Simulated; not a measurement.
# ZrS3: how settings move the results

The task, for ZrS3: test the k-point mesh.

Method: DFT PBE, scalar-relativistic, plane waves, PAW.

**1. The structure to begin with**

Symmetry: P2_1/m, No. 11, monoclinic system. The conventional cell has a = 5.178 Å, b = 3.652 Å, c = 9.198 Å, α = 90.00°, β = 97.42°, γ = 90.00°. Zr (site symmetry m) has 8 S at 2.61 to 2.74 Å as nearest neighbours. Around S (site symmetry m) lie 1 S at 2.06 Å and 2 Zr at 2.62 Å. S (site symmetry m) has 4 Zr at 2.61 to 2.74 Å as nearest neighbours.

Coordinates:

```xyz
8
Lattice="5.1785 0.0000 0.0000 0.0000 3.6516 0.0000 -1.1882 0.0000 9.1208" Properties=species:S:1:pos:R:3 pbc="T T T"
Zr    0.7002    2.7387    5.9448
Zr    3.2901    0.9129    3.1760
S     4.3184    2.7387    1.6044
S    -0.3281    0.9129    7.5164
S     0.7004    0.9129    4.0789
S     3.2899    2.7387    5.0419
S     1.7315    0.9129    7.5138
S     2.2588    2.7387    1.6070
```

Source of the structure: the Materials Project (structure only). It is taken as it stands there.

**2. The base run, which the others are set against**

input.yaml reads:

```yaml
crystal:
  lattice:
    - [5.1784842734, 0.0, 0.0]
    - [0.0, 3.65162466, 0.0]
    - [-1.1882176588, 0.0, 9.120816197]
  atoms:
    - { symbol: Zr, position: [0.28475845, 0.75, 0.65178673] }
    - { symbol: Zr, position: [0.71524155, 0.25, 0.34821327] }
    - { symbol: S, position: [0.87426438, 0.75, 0.17590559] }
    - { symbol: S, position: [0.12573562, 0.25, 0.82409441] }
    - { symbol: S, position: [0.23786358, 0.25, 0.44720625] }
    - { symbol: S, position: [0.76213642, 0.75, 0.55279375] }
    - { symbol: S, position: [0.52338434, 0.25, 0.82381262] }
    - { symbol: S, position: [0.47661566, 0.75, 0.17618738] }
basis:
  ecutwfc: 420
kpoints:
  mp_grid: { grid: [6, 8, 4] }
hamiltonian:
  xc: pbe
scf:
  occupations: { method: gaussian, width: 0.02 }
output:
  forces: true
  stress: true
  eigenvalues: true
  populations: true
```

Its results, from an earlier run: -1723.7337 eV/atom at zero smearing, pressure 0.97 GPa, largest force 0.367 eV/Å, gap on the mesh 1.15 eV, in 7 SCF cycles and 17 s.

**3. K-point mesh set to 1×1×1**

Edit input.yaml of step 2 so:

```diff
@@ -17,3 +17,3 @@
 kpoints:
-  mp_grid: { grid: [6, 8, 4] }
+  mp_grid: { grid: [1, 1, 1] }
 hamiltonian:
@@ -26,2 +26 @@
   eigenvalues: true
-  populations: true
```

On the command line:

```console
$ dft run input.yaml --threads 2 --pin off --max-ram 5120MiB --backend cpu --events-out ev --progress --plain --runs-dir out
```

Output, shortened:

```text
Warning: RAYON_NUM_THREADS=2 ignored (pool sized by the plan → 2); use --threads N
[...]
Pseudopotentials: kind: paw
Pseudopotential: Zr, paw, valence charge 12, recommended cutoff 420 eV (normal), Zr.paw
Pseudopotential: S, paw, valence charge 6, recommended cutoff 420 eV (normal), S.paw
Functional definition: PBE
[...]
Crystal: 8 atoms, lattice volume = 172.474 Å³
Basis set: ecut = 420 eV, 3389 PW (Γ), exchange–correlation on 72×50×128 points (8 copies of the dense FFT grid, shifted against one another)
Bands: 38, of which v1, the nominal top of the filled ones, is band 30 counted from 1 (29 counted from 0)
Symmetry: 4 space group operations
Space group: P21/m (ITA 11), of the structure as read, at distance tolerance 5.6e-5 Å
k-points: 1
[...]
SCF iter   1: F=—  HF=-13782.316955 eV  |F-HF|=—  |Δ(HF+E_count)|=         —  Δρ=2.38e-2  dr2=1.74e0  ethr=1.77e-3  ⟨swp⟩=6.0  Hψ=160  notcnv=0
[...]
SCF iter   9: F=-13782.158130 eV  HF=-13782.158130 eV  |F-HF|=3.23e-9  |Δ(HF+E_count)|=   1.70e-7  Δρ=3.36e-6  dr2=3.26e-8  ethr=1.67e-10  ⟨swp⟩=11.0  Hψ=148  notcnv=0
[...]
SCF converged after 9 iterations
Free energy (F): -13782.158130 eV
[...]
E sigma→0 (E₀):  -13782.158130 eV
Fermi energy:    7.871903 eV
[...]
--- Forces (eV/Å), atoms counted from 1 ---
  atom   1  Zr    -0.08479317     0.00000000     2.33868210
  atom   2  Zr     0.08479317     0.00000000    -2.33868210
  atom   3  S      1.09598645     0.00000000     1.10854825
  atom   4  S     -1.09598645     0.00000000    -1.10854825
  atom   5  S     -0.04592438     0.00000000     1.24274169
  atom   6  S      0.04592438     0.00000000    -1.24274169
  atom   7  S      1.10968627     0.00000000    -1.14350784
  atom   8  S     -1.10968627     0.00000000     1.14350784
[...]
--- Stress (GPa, compression-positive) ---
       -3.147918       0.000000       0.207985
        0.000000      35.311736      -0.000000
        0.207985      -0.000000      -4.317652
  P = ⅓ Tr σ = 9.2821 GPa (92.821 kbar)
--- Band table (eV) ---
[...]
```

It took 1.1 s on 2 threads of Intel Xeon at 2.70GHz, shared host; peak memory 0.35 GiB.

Result: -1722.7698 eV/atom at zero smearing, pressure 9.28 GPa, largest force 2.340 eV/Å and a gap of 1.11 eV on the mesh.

**4. K-point mesh: 2×2×1**

Edit input.yaml of step 3 so:

```diff
@@ -17,3 +17,3 @@
 kpoints:
-  mp_grid: { grid: [1, 1, 1] }
+  mp_grid: { grid: [2, 2, 1] }
 hamiltonian:
```

On the command line:

```console
$ dft run input.yaml --threads 2 --pin off --max-ram 5120MiB --backend cpu --events-out ev --progress --plain --runs-dir out
```

Output, shortened:

```text
Warning: RAYON_NUM_THREADS=2 ignored (pool sized by the plan → 2); use --threads N
[...]
Pseudopotentials: kind: paw
Pseudopotential: Zr, paw, valence charge 12, recommended cutoff 420 eV (normal), Zr.paw
Pseudopotential: S, paw, valence charge 6, recommended cutoff 420 eV (normal), S.paw
Functional definition: PBE
[...]
Crystal: 8 atoms, lattice volume = 172.474 Å³
Basis set: ecut = 420 eV, 3389 PW (Γ), exchange–correlation on 72×50×128 points (8 copies of the dense FFT grid, shifted against one another)
Bands: 38, of which v1, the nominal top of the filled ones, is band 30 counted from 1 (29 counted from 0)
Symmetry: 4 space group operations
Space group: P21/m (ITA 11), of the structure as read, at distance tolerance 5.6e-5 Å
k-points: 4
[...]
SCF iter   1: F=—  HF=-13788.932817 eV  |F-HF|=—  |Δ(HF+E_count)|=         —  Δρ=6.77e-3  dr2=1.54e-1  ethr=1.77e-3  ⟨swp⟩=6.0  Hψ=650  notcnv=0
[...]
SCF iter   8: F=-13788.915049 eV  HF=-13788.915049 eV  |F-HF|=3.07e-9  |Δ(HF+E_count)|=   3.12e-7  Δρ=2.29e-6  dr2=1.62e-8  ethr=1.67e-10  ⟨swp⟩=7.8  Hψ=569  notcnv=0
[...]
SCF converged after 8 iterations
Free energy (F): -13788.915049 eV
[...]
E sigma→0 (E₀):  -13788.915049 eV
Fermi energy:    7.604929 eV
[...]
--- Forces (eV/Å), atoms counted from 1 ---
  atom   1  Zr     0.01448920     0.00000000     0.43955890
  atom   2  Zr    -0.01448920     0.00000000    -0.43955890
  atom   3  S     -0.01641785     0.00000000     0.27948328
  atom   4  S      0.01641785     0.00000000    -0.27948328
  atom   5  S     -0.06229001     0.00000000    -0.10673318
  atom   6  S      0.06229001     0.00000000     0.10673318
  atom   7  S     -0.01717040     0.00000000    -0.36175081
  atom   8  S      0.01717040     0.00000000     0.36175081
[...]
--- Stress (GPa, compression-positive) ---
        2.337092      -0.000000      -0.048799
       -0.000000       4.691921       0.000000
       -0.048799       0.000000       0.021522
  P = ⅓ Tr σ = 2.3502 GPa (23.502 kbar)
--- Band table (eV) ---
[...]
```

Run time: 1.5 s. Hardware: 2 threads of Intel Xeon at 2.70GHz, shared host; peak memory 0.43 GiB.

Read-out: -1723.6144 eV/atom at zero smearing, pressure 2.35 GPa, largest force 0.440 eV/Å and a gap of 1.19 eV on the mesh.

**5. K-point mesh set to 2×4×1**

Edit input.yaml of step 4 so:

```diff
@@ -17,3 +17,3 @@
 kpoints:
-  mp_grid: { grid: [2, 2, 1] }
+  mp_grid: { grid: [2, 4, 1] }
 hamiltonian:
```

On the command line:

```console
$ dft run input.yaml --threads 2 --pin off --max-ram 5120MiB --backend cpu --events-out ev --progress --plain --runs-dir out
```

Output, shortened:

```text
[...]
SCF converged after 7 iterations
Free energy (F): -13789.664657 eV
[...]
E sigma→0 (E₀):  -13789.664657 eV
Fermi energy:    7.578834 eV
[...]
--- Forces (eV/Å), atoms counted from 1 ---
  atom   1  Zr    -0.00289793     0.00000000     0.09783847
  atom   2  Zr     0.00289793     0.00000000    -0.09783847
  atom   3  S      0.01718605     0.00000000     0.08998165
  atom   4  S     -0.01718605     0.00000000    -0.08998165
  atom   5  S     -0.02167123     0.00000000    -0.17080585
  atom   6  S      0.02167123     0.00000000     0.17080585
  atom   7  S      0.00339332     0.00000000    -0.10612028
  atom   8  S     -0.00339332     0.00000000     0.10612028
[...]
--- Stress (GPa, compression-positive) ---
        2.446328      -0.000000       0.111016
       -0.000000       0.982147       0.000000
        0.111016       0.000000       0.398897
  P = ⅓ Tr σ = 1.2758 GPa (12.758 kbar)
--- Band table (eV; the first three rows and the last of 6) ---
[...]
```

Run time: 2.2 s. Hardware: 2 threads of Intel Xeon at 2.70GHz, shared host; peak memory 0.45 GiB.

Result: -1723.7081 eV/atom at zero smearing, pressure 1.28 GPa, largest force 0.172 eV/Å and a gap of 1.23 eV on the mesh.

**6. K-point mesh set to 4×4×2**

Edit input.yaml of step 5 so:

```diff
@@ -17,3 +17,3 @@
 kpoints:
-  mp_grid: { grid: [2, 4, 1] }
+  mp_grid: { grid: [4, 4, 2] }
 hamiltonian:
```

On the command line:

```console
$ dft run input.yaml --threads 2 --pin off --max-ram 5120MiB --backend cpu --events-out ev --progress --plain --runs-dir out
```

Output, shortened:

```text
[...]
SCF converged after 7 iterations
Free energy (F): -13789.835713 eV
[...]
E sigma→0 (E₀):  -13789.835713 eV
Fermi energy:    7.542244 eV
[...]
--- Forces (eV/Å), atoms counted from 1 ---
  atom   1  Zr    -0.00159064     0.00000000    -0.05716092
  atom   2  Zr     0.00159064     0.00000000     0.05716092
  atom   3  S      0.36311958     0.00000000     0.02602648
  atom   4  S     -0.36311958     0.00000000    -0.02602648
  atom   5  S     -0.00079551     0.00000000    -0.05656276
  atom   6  S      0.00079551     0.00000000     0.05656276
  atom   7  S      0.36034531     0.00000000    -0.03952865
  atom   8  S     -0.36034531     0.00000000     0.03952865
[...]
--- Stress (GPa, compression-positive) ---
        1.706348       0.000000       0.032381
        0.000000       0.746520      -0.000000
        0.032381      -0.000000       0.714305
  P = ⅓ Tr σ = 1.0557 GPa (10.557 kbar)
--- Band table (eV; the first three rows and the last of 18) ---
[...]
```

It took 4.6 s on 2 threads of Intel Xeon at 2.70GHz, shared host; peak memory 0.49 GiB.

Result: -1723.7295 eV/atom at zero smearing, pressure 1.06 GPa, largest force 0.364 eV/Å and a gap of 1.14 eV on the mesh.

**7. K-point mesh: 4×6×2**

Edit input.yaml of step 6 so:

```diff
@@ -17,3 +17,3 @@
 kpoints:
-  mp_grid: { grid: [4, 4, 2] }
+  mp_grid: { grid: [4, 6, 2] }
 hamiltonian:
```

On the command line:

```console
$ dft run input.yaml --threads 2 --pin off --max-ram 5120MiB --backend cpu --events-out ev --progress --plain --runs-dir out
```

Output, shortened:

```text
Warning: RAYON_NUM_THREADS=2 ignored (pool sized by the plan → 2); use --threads N
[...]
Pseudopotentials: kind: paw
Pseudopotential: Zr, paw, valence charge 12, recommended cutoff 420 eV (normal), Zr.paw
Pseudopotential: S, paw, valence charge 6, recommended cutoff 420 eV (normal), S.paw
Functional definition: PBE
[...]
Crystal: 8 atoms, lattice volume = 172.474 Å³
Basis set: ecut = 420 eV, 3389 PW (Γ), exchange–correlation on 72×50×128 points (8 copies of the dense FFT grid, shifted against one another)
Bands: 38, of which v1, the nominal top of the filled ones, is band 30 counted from 1 (29 counted from 0)
Symmetry: 4 space group operations
Space group: P21/m (ITA 11), of the structure as read, at distance tolerance 5.6e-5 Å
k-points: 24 of 48
[...]
SCF iter   1: F=—  HF=-13789.870533 eV  |F-HF|=—  |Δ(HF+E_count)|=         —  Δρ=4.64e-3  dr2=8.93e-2  ethr=1.77e-3  ⟨swp⟩=6.2  Hψ=3969  notcnv=0
[...]
SCF iter   7: F=-13789.863531 eV  HF=-13789.863531 eV  |F-HF|=7.42e-8  |Δ(HF+E_count)|=   1.24e-6  Δρ=4.66e-6  dr2=6.24e-8  ethr=1.67e-10  ⟨swp⟩=9.7  Hψ=4351  notcnv=0
[...]
SCF converged after 7 iterations
Free energy (F): -13789.863531 eV
[...]
E sigma→0 (E₀):  -13789.863531 eV
Fermi energy:    7.540276 eV
[...]
--- Forces (eV/Å), atoms counted from 1 ---
  atom   1  Zr    -0.00257671     0.00000000    -0.05015788
  atom   2  Zr     0.00257671     0.00000000     0.05015788
  atom   3  S      0.35590707     0.00000000     0.01858555
  atom   4  S     -0.35590707     0.00000000    -0.01858555
  atom   5  S     -0.00013897     0.00000000    -0.06376092
  atom   6  S      0.00013897     0.00000000     0.06376092
  atom   7  S      0.35372643     0.00000000    -0.03107301
  atom   8  S     -0.35372643     0.00000000     0.03107301
[...]
--- Stress (GPa, compression-positive) ---
        1.727613       0.000000       0.033478
        0.000000       0.432319       0.000000
        0.033478       0.000000       0.812328
  P = ⅓ Tr σ = 0.9908 GPa (9.908 kbar)
--- Band table (eV; the first three rows and the last of 24) ---
[...]
```

Run time: 5.7 s. Hardware: 2 threads of Intel Xeon at 2.70GHz, shared host; peak memory 0.51 GiB.

This run gives -1723.7329 eV/atom at zero smearing, pressure 0.99 GPa, largest force 0.356 eV/Å and a gap of 1.15 eV on the mesh.

**8. K-point mesh set to 4×6×4**

Edit input.yaml of step 7 so:

```diff
@@ -17,3 +17,3 @@
 kpoints:
-  mp_grid: { grid: [4, 6, 2] }
+  mp_grid: { grid: [4, 6, 4] }
 hamiltonian:
```

On the command line:

```console
$ dft run input.yaml --threads 2 --pin off --max-ram 5120MiB --backend cpu --events-out ev --progress --plain --runs-dir out
```

Output, shortened:

```text
[...]
SCF converged after 7 iterations
Free energy (F): -13789.863680 eV
[...]
E sigma→0 (E₀):  -13789.863680 eV
Fermi energy:    7.540231 eV
[...]
--- Forces (eV/Å), atoms counted from 1 ---
  atom   1  Zr    -0.00251710     0.00000000    -0.05061445
  atom   2  Zr     0.00251710     0.00000000     0.05061445
  atom   3  S      0.35612442     0.00000000     0.01849851
  atom   4  S     -0.35612442     0.00000000    -0.01849851
  atom   5  S      0.00031231     0.00000000    -0.06348325
  atom   6  S     -0.00031231     0.00000000     0.06348325
  atom   7  S      0.35398644     0.00000000    -0.03062248
  atom   8  S     -0.35398644     0.00000000     0.03062248
[...]
--- Stress (GPa, compression-positive) ---
        1.727186       0.000000       0.032646
        0.000000       0.431460       0.000000
        0.032646       0.000000       0.812492
  P = ⅓ Tr σ = 0.9904 GPa (9.904 kbar)
--- Band table (eV; the first three rows and the last of 40) ---
[...]
```

Wall time 10 s (2 threads of Intel Xeon at 2.70GHz, shared host); peak memory 0.56 GiB.

Result: -1723.7330 eV/atom at zero smearing, pressure 0.99 GPa, largest force 0.357 eV/Å and a gap of 1.15 eV on the mesh.

**9. K-point mesh set to 8×10×4**

Edit input.yaml of step 8 so:

```diff
@@ -17,3 +17,3 @@
 kpoints:
-  mp_grid: { grid: [4, 6, 4] }
+  mp_grid: { grid: [8, 10, 4] }
 hamiltonian:
```

On the command line:

```console
$ dft run input.yaml --threads 2 --pin off --max-ram 5120MiB --backend cpu --events-out ev --progress --plain --runs-dir out
```

Output, shortened:

```text
Warning: RAYON_NUM_THREADS=2 ignored (pool sized by the plan → 2); use --threads N
[...]
Pseudopotentials: kind: paw
Pseudopotential: Zr, paw, valence charge 12, recommended cutoff 420 eV (normal), Zr.paw
Pseudopotential: S, paw, valence charge 6, recommended cutoff 420 eV (normal), S.paw
Functional definition: PBE
[...]
Crystal: 8 atoms, lattice volume = 172.474 Å³
Basis set: ecut = 420 eV, 3389 PW (Γ), exchange–correlation on 72×50×128 points (8 copies of the dense FFT grid, shifted against one another)
Bands: 38, of which v1, the nominal top of the filled ones, is band 30 counted from 1 (29 counted from 0)
Symmetry: 4 space group operations
Space group: P21/m (ITA 11), of the structure as read, at distance tolerance 5.6e-5 Å
k-points: 108 of 320
[...]
SCF iter   1: F=—  HF=-13789.877350 eV  |F-HF|=—  |Δ(HF+E_count)|=         —  Δρ=4.63e-3  dr2=8.90e-2  ethr=1.77e-3  ⟨swp⟩=6.3  Hψ=17890  notcnv=0  defer=1
[...]
SCF iter   7: F=-13789.870435 eV  HF=-13789.870435 eV  |F-HF|=7.34e-8  |Δ(HF+E_count)|=   1.22e-6  Δρ=4.68e-6  dr2=6.29e-8  ethr=1.67e-10  ⟨swp⟩=9.9  Hψ=19494  notcnv=0
[...]
SCF converged after 7 iterations
Free energy (F): -13789.870435 eV
[...]
E sigma→0 (E₀):  -13789.870435 eV
Fermi energy:    7.539658 eV
[...]
--- Forces (eV/Å), atoms counted from 1 ---
  atom   1  Zr    -0.00257211     0.00000000    -0.05159307
  atom   2  Zr     0.00257211     0.00000000     0.05159307
  atom   3  S      0.36623987     0.00000000     0.01547993
  atom   4  S     -0.36623987     0.00000000    -0.01547993
  atom   5  S      0.00032184     0.00000000    -0.06749350
  atom   6  S     -0.00032184     0.00000000     0.06749350
  atom   7  S      0.36411558     0.00000000    -0.02749251
  atom   8  S     -0.36411558     0.00000000     0.02749251
[...]
--- Stress (GPa, compression-positive) ---
        1.687628       0.000000       0.032859
        0.000000       0.378387       0.000000
        0.032859       0.000000       0.845828
  P = ⅓ Tr σ = 0.9706 GPa (9.706 kbar)
--- Band table (eV; the first three rows and the last of 108) ---
[...]
```

Run time: 24 s. Hardware: 2 threads of Intel Xeon at 2.70GHz, shared host; peak memory 0.78 GiB.

Result: -1723.7338 eV/atom at zero smearing, pressure 0.97 GPa, largest force 0.367 eV/Å and a gap of 1.15 eV on the mesh.

**10. K-point mesh set to 8×12×6**

Edit input.yaml of step 9 so:

```diff
@@ -17,3 +17,3 @@
 kpoints:
-  mp_grid: { grid: [8, 10, 4] }
+  mp_grid: { grid: [8, 12, 6] }
 hamiltonian:
```

On the command line:

```console
$ dft run input.yaml --threads 2 --pin off --max-ram 5120MiB --backend cpu --events-out ev --progress --plain --runs-dir out
```

Output, shortened:

```text
[...]
SCF converged after 7 iterations
Free energy (F): -13789.870515 eV
[...]
E sigma→0 (E₀):  -13789.870515 eV
Fermi energy:    7.539646 eV
[...]
--- Forces (eV/Å), atoms counted from 1 ---
  atom   1  Zr    -0.00257440     0.00000000    -0.05149531
  atom   2  Zr     0.00257440     0.00000000     0.05149531
  atom   3  S      0.36618839     0.00000000     0.01546182
  atom   4  S     -0.36618839     0.00000000    -0.01546182
  atom   5  S      0.00032091     0.00000000    -0.06763474
  atom   6  S     -0.00032091     0.00000000     0.06763474
  atom   7  S      0.36406598     0.00000000    -0.02746401
  atom   8  S     -0.36406598     0.00000000     0.02746401
[...]
--- Stress (GPa, compression-positive) ---
        1.687589       0.000000       0.032871
        0.000000       0.376435       0.000000
        0.032871       0.000000       0.846431
  P = ⅓ Tr σ = 0.9702 GPa (9.702 kbar)
--- Band table (eV; the first three rows and the last of 182) ---
[...]
```

Wall time 39 s (2 threads of Intel Xeon at 2.70GHz, shared host); peak memory 1 GiB.

This run gives -1723.7338 eV/atom at zero smearing, pressure 0.97 GPa, largest force 0.367 eV/Å and a gap of 1.15 eV on the mesh.

**11. Summary: the k-point mesh**

ΔE: energy per atom at zero smearing, less that of the run at 8×12×6. Pressure is positive in compression.

```
  mesh  ΔE (meV/atom)  pressure (GPa)  largest change of a force component (eV/Å)  gap on the mesh (eV)  irreducible points  SCF cycles  CPU time
 1×1×1            964            9.28                                       2.390                 1.113                   1           9     1.6 s
 2×2×1            119            2.35                                       0.491                 1.193                   4           8     2.5 s
 2×4×1           25.7            1.28                                       0.361                 1.232                   6           7     3.6 s
 4×4×2           4.35            1.06                                       0.012                 1.140                  18           7     8.5 s
 4×6×2           0.87            0.99                                       0.010                 1.145                  24           7      11 s
 4×6×4           0.85            0.99                                       0.010                 1.145                  40           7      19 s
 6×8×4           0.07            0.97                                       0.001                 1.151                  70           7      34 s
8×10×4           0.01            0.97                                       0.000                 1.147                 108           7      47 s
8×12×6           0.00            0.97                                       0.000                 1.147                 182           7      77 s
```

The times were taken beside other jobs on the same host; read them as orders of magnitude.

**12. Results**

| quantity | value |
| --- | --- |
| k-point mesh: within 10 and 1 meV/atom of 8×12×6 from | 4×4×2; 4×6×2 |

What this shows: In the sweep of the k-point mesh, 4×6×2 already comes within 1 meV/atom of the reference, and so do all later runs, at about 0.14 of the reference's time. That is measured against the best run here, which may itself be short of the limit. A mesh shows the true gap only if it holds both band edges, so the gap need not fall steadily as the mesh grows. The energy moves one way along this series. Forces stay within 0.01 eV/Å of the reference from 6×8×4 on. The listed cell is far from this method's equilibrium (1.0 GPa, forces up to 0.37 eV/Å), so its values are not those of the relaxed crystal.
